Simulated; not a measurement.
# Te2Pt (P-3m1): a series of runs, part 2 of 2

The steps go on from the part before.

## Step 3: Single point, PBEsol+U, collinear spin, program default start

Contents of input.yaml:

```yaml
crystal:
  lattice:
    - [4.01799945, 0.0, 0.0]
    - [-2.00899973, 3.4796896, 0.0]
    - [0.0, 0.0, 5.21199933]
  atoms:
    - { symbol: Te, position: [0.3333333333, 0.6666666667, 0.25] }
    - { symbol: Te, position: [0.6666666667, 0.3333333333, 0.75] }
    - { symbol: Pt, position: [0.0, 0.0, 0.0] }
hamiltonian:
  xc: pbesol
  pseudopotentials: { kind: paw }
  hubbard: { sites: [{ species: Pt, l: d, u_eff: 8.0 }] }
magnetization:
  spin_polarized: true
kpoints:
  mp_grid: { grid: [6, 6, 4] }
scf:
  occupations: { method: gaussian, width: 0.05 }
output:
  forces: true
  stress: true
  eigenvalues: true
  write_density: true
  write_potential: true
  elf: true
  volumetric_format: npy
```

Potentials or basis: built-in PAW.

Run with:

```console
dft run input.yaml --threads 2 --pin off --max-ram 5632MiB --backend cpu --events-out ev --progress --plain --runs-dir out
```

The log of the run:

```text
Warning: RAYON_NUM_THREADS=2 ignored (pool sized by the plan → 2); use --threads N
Te: projections on atomic orbitals take those of the free atom [Kr] 4d10 5s2 5p4, of charge +0.00 (hamiltonian.pseudopotentials.projection_atoms); the dataset's partial waves leave at most 7.8e-6 of an orbital's norm unspanned inside its sphere
Pt: projections on atomic orbitals take those of the free atom [Kr 4d10 4f14] 5s2 5p6 5d9 6s1, of charge +0.00 (hamiltonian.pseudopotentials.projection_atoms); the dataset's partial waves leave at most 9.1e-5 of an orbital's norm unspanned inside its sphere
Engine: dft, x86_64-unknown-linux-gnu
Pseudopotentials: kind: paw
Pseudopotential: Te, paw, valence charge 16, recommended cutoff 420 eV (normal), Te.paw
Pseudopotential: Pt, paw, valence charge 18, recommended cutoff 420 eV (normal), Pt.paw
Functional definition: PBEsol
  exchange = pbesol_x
  correlation = pbesol_c
Crystal: 3 atoms, lattice volume = 72.871 Å³
Basis set: ecut = 420 eV, 1409 PW (Γ), exchange–correlation on 54×54×72 points (8 copies of the dense FFT grid, shifted against one another)
Bands: 30, of which v1, the nominal top of the filled ones, is band 25 counted from 1 (24 counted from 0)
Symmetry: 12 space group operations
Space group: P-3m1 (ITA 164), of the structure as read, at distance tolerance 4.2e-5 Å
k-points: 24 of 144
Non-local potential: Te, projectors of the file, l = 0: 2, l = 1: 2, l = 2: 2, l = 3: 2
Non-local potential: Pt, projectors of the file, l = 0: 3, l = 1: 2, l = 2: 2, l = 3: 1
PAW form: soft (Blöchl's): semilocal exchange-correlation on the pseudo side does not see the compensation charge
PAW frozen core: Te, regenerated for the run's functional, and the local potential with it (the file was generated under x = pbe(κ = 0.804, μ = 0.2195149727645171), c = pbe(β = 0.06672455060314922))
PAW frozen core: Pt, regenerated for the run's functional, and the local potential with it (the file was generated under x = pbe(κ = 0.804, μ = 0.2195149727645171), c = pbe(β = 0.06672455060314922))
PAW one-centre angular grid: Te, 590 points (default); XC on 64 Gauss nodes
PAW one-centre angular grid: Pt, 590 points (default); XC on 64 Gauss nodes
Initial density: superposition of atomic densities (chi_scale 0.1, normalization cell, long waves kept (reshape's long-wave potential 0.01 eV rms))
Initial wavefunctions: pseudopotential atomic-orbital guess
Functional: x = pbesol(κ = 0.804, μ = 0.12345679012345678), c = pbesol(β = 0.046)
iter 1 solved again at ethr=1.23e-3 eV; its pass at ethr=3.10e-3 eV (dr2=6.15e-1 eV) is discarded
SCF iter   1: F=—  HF=-26183.416029 eV  |F-HF|=—  |Δ(HF+E_count)|=         —  Δρ=2.68e-2 (↑1.76e-2 ↓2.68e-2)  dr2=4.16e-1  dr2_m=2.08e-1  M=1.961 μB ∫|m|=1.961 μB  ethr=1.23e-3  ⟨swp⟩=1.0  Hψ=4022  notcnv=0
Mixer restart at iter 1: flushing history
SCF iter   2: F=—  HF=-26184.769686 eV  |F-HF|=—  |Δ(HF+E_count)|=         —  Δρ=2.75e-2 (↑2.75e-2 ↓1.79e-2)  dr2=5.97e-1  dr2_m=1.60e-1  M=0.246 μB ∫|m|=0.269 μB  β_m=0.30  ethr=8.32e-4  ⟨swp⟩=3.9  Hψ=2744  notcnv=0  defer=40
preconditioner: auto → Kerker (q_TF=auto, 2.562 Å⁻¹)  [metal: Δε(μ)=0.050 eV  Ē_g=9.891 eV  σ=0.050 eV  W_gap=0.45  n_scr=22 (ndim 8)  ℏωp=20.4 eV  f_vac=0.006  D(μ)=1.41/eV (n_scr^D=8)]
spin=Collinear: Kerker preconditioning applied to the charge; magnetization (m = ρ↑ − ρ↓) channel mixes plain (no charge-response kernel on spin).
SCF iter   3: F=—  HF=-26184.858296 eV  |F-HF|=—  |Δ(HF+E_count)|=   8.86e-2  Δρ=1.90e-2 (↑1.90e-2 ↓1.30e-2)  dr2=2.76e-1  dr2_m=7.90e-2  M=0.236 μB ∫|m|=0.250 μB  β_m=0.63  ethr=8.32e-4  ⟨swp⟩=2.0  Hψ=1900  notcnv=0  defer=26
SCF iter   4: F=—  HF=-26184.983407 eV  |F-HF|=—  |Δ(HF+E_count)|=   1.25e-1  Δρ=3.20e-3 (↑3.20e-3 ↓2.66e-3)  dr2=2.10e-2  dr2_m=1.69e-3  M=0.130 μB ∫|m|=0.131 μB  β_m=0.81  ethr=5.52e-4  ⟨swp⟩=2.0  Hψ=2232  notcnv=0  defer=45
SCF iter   5: F=—  HF=-26184.985494 eV  |F-HF|=—  |Δ(HF+E_count)|=   2.09e-3  Δρ=8.60e-4 (↑8.60e-4 ↓7.95e-4)  dr2=1.87e-3  dr2_m=5.78e-5  M=0.057 μB ∫|m|=0.058 μB  β_m=0.90  ethr=4.21e-5  ⟨swp⟩=1.6  Hψ=1785  notcnv=0  defer=40
Mixer restart at iter 5: flushing history
SCF iter   6: F=—  HF=-26184.985944 eV  |F-HF|=—  |Δ(HF+E_count)|=         —  Δρ=2.33e-4 (↑2.33e-4 ↓2.33e-4)  dr2=2.27e-4  dr2_m=0.00e0  M=0.000 μB ∫|m|=0.000 μB  β_m=0.90  ethr=3.73e-6  ⟨swp⟩=6.3  Hψ=2464  notcnv=0  defer=19
SCF iter   7: F=—  HF=-26184.985954 eV  |F-HF|=—  |Δ(HF+E_count)|=   1.08e-5  Δρ=1.01e-4 (↑1.01e-4 ↓1.01e-4)  dr2=5.07e-5  dr2_m=0.00e0  M=0.000 μB ∫|m|=0.000 μB  β_m=0.95  ethr=4.55e-7  ⟨swp⟩=3.0  Hψ=1546  notcnv=0  defer=19
SCF iter   8: F=—  HF=-26184.985957 eV  |F-HF|=—  |Δ(HF+E_count)|=   2.14e-6  Δρ=4.58e-5 (↑4.58e-5 ↓4.58e-5)  dr2=1.34e-5  dr2_m=0.00e0  M=0.000 μB ∫|m|=0.000 μB  β_m=0.98  ethr=1.01e-7  ⟨swp⟩=2.3  Hψ=1237  notcnv=0  defer=19
SCF iter   9: F=—  HF=-26184.985957 eV  |F-HF|=—  |Δ(HF+E_count)|=   4.36e-7  Δρ=7.02e-6 (↑7.02e-6 ↓7.02e-6)  dr2=1.74e-7  dr2_m=0.00e0  M=0.000 μB ∫|m|=0.000 μB  β_m=0.99  ethr=2.68e-8  ⟨swp⟩=2.0  Hψ=962  notcnv=0  defer=19
SCF iter  10: F=-26184.985957 eV  HF=-26184.985957 eV  |F-HF|=5.69e-9  |Δ(HF+E_count)|=   1.12e-8  Δρ=1.84e-6 (↑1.84e-6 ↓1.84e-6)  dr2=1.28e-8  dr2_m=0.00e0  M=0.000 μB ∫|m|=0.000 μB  ethr=2.00e-10  ⟨swp⟩=12.4  Hψ=4714  notcnv=0
SCF 1 converged in 10 iterations: F = -26184.985957 eV  dr2 = 1.28e-8
SCF converged after 10 iterations
Magnetization: 0.0000 μB (25.0000 up, 25.0000 down)
Absolute magnetization: 0.0000 μB (∫|ρ↑−ρ↓|)
Spin contamination: 0.0000 ħ² per cell (⟨S²⟩ above its minimum at these occupations)
Per-site moments (μB) at R_I (Å): [(0.0, 1.0975328539957738), (0.0, 1.0975328539957738), (0.0, 1.0975328539957738)]
Free energy (F): -26184.985957 eV
Harris-Foulkes:  -26184.985957 eV  (|F-HF|=5.69e-9)
Internal energy: -26184.982258 eV  (E = F + TS)
E sigma→0 (E₀):  -26184.984107 eV
Entropy (-TS):   -0.003699 eV (-1.233 meV/atom)
Fermi energy:    13.547007 eV
--- Per-component energies (eV) ---
  E_band       = -717.395340
  E_kinetic    = 1009.007701
  E_local      = -4584.135112  (includes V_loc(G=0)·N_el)
  E_nonlocal   = -411.016355
  E_hartree    = 2434.662297
  E_xc         = -509.844153
  E_vxc        = -514.428797  (∫ρ·V_xc dr)
  E_hubbard    = 2.639612  (on-site DFT+U / exact-exchange correction)
  E_vhub       = -31.645911  (the Hubbard potential's part of the band-sum identity)
  E_paw        = -18487.914044  (= ΣΔE_a)
  E_vpaw       = -1054.506010  (= ΣTr[D̂ρ^β])
  E_aug_tail   = -0.000142  (compensation charges beyond the density's cutoff)
  E_ewald      = -5639.418675
  E_core_change = 1.036612  (= ΣΔE_core)
  E_smearing   = -0.003699  (= −TS)
  E_closure    = 0.000000  (closes the sum)
  Σ components = -26184.985957   (vs F -26184.985957, Δ=0.00e0)
--- Forces (eV/Å), atoms counted from 1 ---
  atom   1  Te     0.00000000    -0.00000000     0.83877590
  atom   2  Te    -0.00000000     0.00000000    -0.83877590
  atom   3  Pt     0.00000000     0.00000000     0.00000000
  max |Σ_I F_I| component: 1.16e-18 eV/Å
--- Stress (GPa, compression-positive) ---
        4.591162      -0.000000       0.000000
       -0.000000       4.591162      -0.000000
        0.000000      -0.000000       1.825177
  P = ⅓ Tr σ = 3.6692 GPa (36.692 kbar)
--- Band table (eV; the first three rows and the last of 48) ---
  k-point 0 ↑: bands = ["-83.9440", "-38.2908", "-38.2908", "-38.1691", "-24.0027", "-24.0027", "-23.9917", "-23.9893", "-23.9753", "-23.9753", "-23.9740", "-23.9740", "-23.9678", "-23.9678", "-0.5405", "2.9308", "5.6115", "6.1402", "6.1402", "7.3429", "7.3429", "9.6509", "13.2085", "13.2085", "14.5331", "14.5331", "15.0277", "16.4301", "18.2202", "19.7398"]
  k-point 1 ↑: bands = ["-83.9440", "-38.2908", "-38.2908", "-38.1691", "-23.9993", "-23.9993", "-23.9916", "-23.9894", "-23.9811", "-23.9811", "-23.9736", "-23.9736", "-23.9659", "-23.9659", "-0.2826", "2.1129", "6.1656", "6.1656", "6.2722", "7.3197", "7.3197", "10.1486", "12.8407", "12.8407", "13.7510", "15.1396", "15.1396", "16.9238", "19.0755", "19.4054"]
  k-point 2 ↑: bands = ["-83.9440", "-38.2908", "-38.2908", "-38.1691", "-23.9927", "-23.9927", "-23.9915", "-23.9895", "-23.9885", "-23.9885", "-23.9744", "-23.9744", "-23.9644", "-23.9644", "0.1612", "1.2801", "6.1916", "6.1916", "6.7356", "7.2968", "7.2968", "11.3655", "12.0176", "12.5862", "12.5862", "15.7271", "15.7271", "17.8871", "18.9454", "18.9454"]
  k-point 23 ↓: bands = ["-83.9440", "-38.2936", "-38.2936", "-38.1688", "-23.9962", "-23.9962", "-23.9909", "-23.9874", "-23.9806", "-23.9806", "-23.9692", "-23.9689", "-23.9689", "-23.9653", "1.5482", "1.5482", "6.1065", "6.1065", "7.3039", "7.7693", "8.3065", "8.3065", "9.6712", "9.6974", "9.6974", "15.9756", "15.9756", "19.7868", "20.4878", "20.4878"]
Occupation matrices written to <dir>
```

It took 8.7 s on 2 threads of Intel Xeon at 2.50GHz (Skylake/Cascade Lake), shared host; peak memory 0.48 GiB.

What came out:

```
Free energy            : -26184.9860 eV
Pressure               : 3.7 GPa
Largest force          : 0.839 eV/Å
Band gap on the k mesh : none (metal or under the smearing width)
Net moment             : 0.00 μB per cell
Absolute moment        : 0.00 μB per cell
```

Forces on the atoms (eV/Å):
```
Te   0.000  0.000  0.839
Te   0.000  0.000 -0.839
Pt   0.000  0.000  0.000
```

Eigenvalues of the final occupation matrices:
```csv
site,spin,trace,eigenvalues
site 1,1,4.62,0.84 0.84 0.98 0.98 0.98
site 1,2,4.62,0.84 0.84 0.98 0.98 0.98
```

Caveat: the magnetic or orbital state may not be the lowest; the PAW data sets come from PBE, with cores solved anew for the run's functional, which leaves a small shift of forces and pressure; the U is typed as a test and isn't derived for this compound.

## Step 4: Single point, PBEsol+U, collinear spin, ferrimagnetic start

Contents of input.yaml:

```yaml
crystal:
  lattice:
    - [4.01799945, 0.0, 0.0]
    - [-2.00899973, 3.4796896, 0.0]
    - [0.0, 0.0, 5.21199933]
  atoms:
    - { symbol: Te, position: [0.3333333333, 0.6666666667, 0.25], spin: 0.5 }
    - { symbol: Te, position: [0.6666666667, 0.3333333333, 0.75], spin: -0.25 }
    - { symbol: Pt, position: [0.0, 0.0, 0.0] }
hamiltonian:
  xc: pbesol
  pseudopotentials: { kind: paw }
  hubbard: { sites: [{ species: Pt, l: d, u_eff: 5.0 }] }
magnetization:
  spin_polarized: true
kpoints:
  mp_grid: { grid: [6, 6, 4] }
scf:
  occupations: { method: gaussian, width: 0.05 }
output:
  forces: true
  stress: true
  eigenvalues: true
```

Run with:

```console
dft run input.yaml --threads 2 --pin off --max-ram 5632MiB --backend cpu --events-out ev --progress --plain --runs-dir out
```

It took 45 s on 2 threads of Intel Xeon at 2.50GHz (Skylake/Cascade Lake), shared host; peak memory 0.47 GiB.

It converged, with:

```
Free energy            : -26186.0354 eV
Pressure               : 3.4 GPa
Largest force          : 0.774 eV/Å
Band gap on the k mesh : none (metal or under the smearing width)
Net moment             : 0.00 μB per cell
Absolute moment        : 0.00 μB per cell
```

Forces in eV/Å, atoms in the order of the input:
```
Te   0.000  0.000  0.774
Te   0.000  0.000 -0.774
Pt   0.000  0.000  0.000
```

Stress tensor (GPa, compression positive):
```
3.93 0.00 0.00
0.00 3.93 0.00
0.00 0.00 2.24
```

Levels at points of the mesh, in eV from the Fermi level:
Spin up:
```tsv
k point	band 22	band 23	band 24	band 25	band 26	band 27	band 28	band 29
(0.00, 0.00, 0.00)	-3.60	-0.46	-0.46	1.03	1.03	1.40	2.77	4.48
(0.00, 0.00, -0.50)	-2.26	-1.54	-1.06	-1.06	2.19	2.19	4.18	5.21
(0.00, -0.50, 0.00)	-3.80	-3.44	-3.38	-3.33	0.09	2.55	3.82	5.44
(0.00, -0.50, -0.50)	-4.98	-4.21	-2.53	-0.71	0.49	1.31	4.31	4.40
```
Spin down:
```
             k point  band 21  band 22  band 23  band 24  band 25  band 26  band 27  band 28  band 29  band 30
  (0.00, 0.00, 0.00)    -5.44    -3.60    -0.46    -0.46     1.03     1.03     1.40     2.77     4.48     6.03
 (0.00, 0.00, -0.50)    -5.49    -2.26    -1.54    -1.06    -1.06     2.19     2.19     4.18     5.21     5.21
 (0.00, -0.50, 0.00)    -5.06    -3.80    -3.44    -3.38    -3.33     0.09     2.55     3.82     5.44     5.86
(0.00, -0.50, -0.50)    -5.27    -4.98    -4.21    -2.53    -0.71     0.49     1.31     4.31     4.40     6.43
```

Eigenvalues of the final occupation matrices:
| site | spin | trace | eigenvalues |
| --- | --- | --- | --- |
| site 1 | 1 | 4.56 | 0.81 0.81 0.98 0.98 0.98 |
| site 1 | 2 | 4.56 | 0.81 0.81 0.98 0.98 0.98 |

Caveat: the magnetic or orbital state may not be the lowest; the PAW data sets come from PBE, with cores solved anew for the run's functional, which leaves a small shift of forces and pressure; the U is typed as a test and isn't derived for this compound; the starting moments weren't kept. Spin-orbit coupling is left out, which matters for the levels of Pt, Te.

## Step 5: Single point, PBEsol+U, collinear spin, antiferromagnetic start

input.yaml, as its differences from that of step 4:

```diff
@@ -7,3 +7,3 @@
     - { symbol: Te, position: [0.3333333333, 0.6666666667, 0.25], spin: 0.5 }
-    - { symbol: Te, position: [0.6666666667, 0.3333333333, 0.75], spin: -0.25 }
+    - { symbol: Te, position: [0.6666666667, 0.3333333333, 0.75], spin: -0.5 }
     - { symbol: Pt, position: [0.0, 0.0, 0.0] }
@@ -12,3 +12,3 @@
   pseudopotentials: { kind: paw }
-  hubbard: { sites: [{ species: Pt, l: d, u_eff: 5.0 }] }
+  hubbard: { sites: [{ species: Pt, l: d, u_eff: 8.0 }] }
 magnetization:
```

Run with:

```console
dft run input.yaml --threads 2 --pin off --max-ram 5632MiB --backend cpu --events-out ev --progress --plain --runs-dir out
```

It took 47 s on 2 threads of Intel Xeon at 2.50GHz (Skylake/Cascade Lake), shared host; peak memory 0.48 GiB.

The run converged. Its results:

```
Free energy            : -26184.9860 eV
Pressure               : 3.7 GPa
Largest force          : 0.839 eV/Å
Band gap on the k mesh : none (metal or under the smearing width)
Net moment             : 0.00 μB per cell
Absolute moment        : 0.00 μB per cell
```

Forces in eV/Å, atoms in the order of the input:
```
Te   0.000  0.000  0.839
Te   0.000  0.000 -0.839
Pt   0.000  0.000  0.000
```

Stress tensor (GPa, compression positive):
```
4.59 0.00 0.00
0.00 4.59 0.00
0.00 0.00 1.82
```

Levels at points of the mesh, in eV from the Fermi level:
Spin up:
```tsv
k point	band 21	band 22	band 23	band 24	band 25	band 26	band 27	band 28	band 29	band 30
(0.00, 0.00, 0.00)	-6.20	-3.90	-0.34	-0.34	0.99	0.99	1.48	2.88	4.67	6.19
(0.00, 0.00, -0.50)	-6.25	-2.18	-1.53	-0.96	-0.96	2.18	2.18	4.34	5.40	5.40
(0.00, -0.50, 0.00)	-5.66	-3.69	-3.48	-3.31	-3.27	0.06	2.55	3.99	5.60	6.00
(0.00, -0.50, -0.50)	-5.63	-5.30	-4.58	-2.39	-0.61	0.44	1.31	4.42	4.55	6.55
```
Spin down:
| k point | band 22 | band 23 | band 24 | band 25 | band 26 | band 27 | band 28 | band 29 |
| --- | --- | --- | --- | --- | --- | --- | --- | --- |
| (0.00, 0.00, 0.00) | -3.90 | -0.34 | -0.34 | 0.99 | 0.99 | 1.48 | 2.88 | 4.67 |
| (0.00, 0.00, -0.50) | -2.18 | -1.53 | -0.96 | -0.96 | 2.18 | 2.18 | 4.34 | 5.40 |
| (0.00, -0.50, 0.00) | -3.69 | -3.48 | -3.31 | -3.27 | 0.06 | 2.55 | 3.99 | 5.60 |
| (0.00, -0.50, -0.50) | -5.30 | -4.58 | -2.39 | -0.61 | 0.44 | 1.31 | 4.42 | 4.55 |

Eigenvalues of the final occupation matrices:
```csv
site,spin,trace,eigenvalues
site 1,1,4.62,0.84 0.84 0.98 0.98 0.98
site 1,2,4.62,0.84 0.84 0.98 0.98 0.98
```

Caveat: the magnetic or orbital state may not be the lowest; the PAW data sets come from PBE, with cores solved anew for the run's functional, which leaves a small shift of forces and pressure; the U is typed as a test and isn't derived for this compound; the starting moments weren't kept.

## Step 6: Summary

```tsv
spin	U	gap on the mesh (eV)	pressure (GPa)	moment (μB)	largest force (eV/Å)
collinear, ferromagnetic start	Pt d U = 8 eV	none	3.7	0.00	0.84
collinear, program default start	Pt d U = 8 eV	none	3.7	0.00	0.84
collinear, ferrimagnetic start	Pt d U = 5 eV	none	3.4	0.00	0.77
collinear, antiferromagnetic start	Pt d U = 8 eV	none	3.7	0.00	0.84
```

Alike in all rows: task single point; level PBEsol+U; potentials or basis built-in PAW; cell as given; k mesh 6 × 6 × 4; cutoff (eV) 420; smearing gaussian 0.05 eV.

Every run on the cell as given and a fine mesh finds a metal.

Caveats: the magnetic or orbital state may not be the lowest; the PAW data sets come from PBE, with cores solved anew for the run's functional, which leaves a small shift of forces and pressure; the U is typed as a test and isn't derived for this compound; the starting moments weren't kept (some runs).

Absolute energies hang on the potentials; compare differences alone.
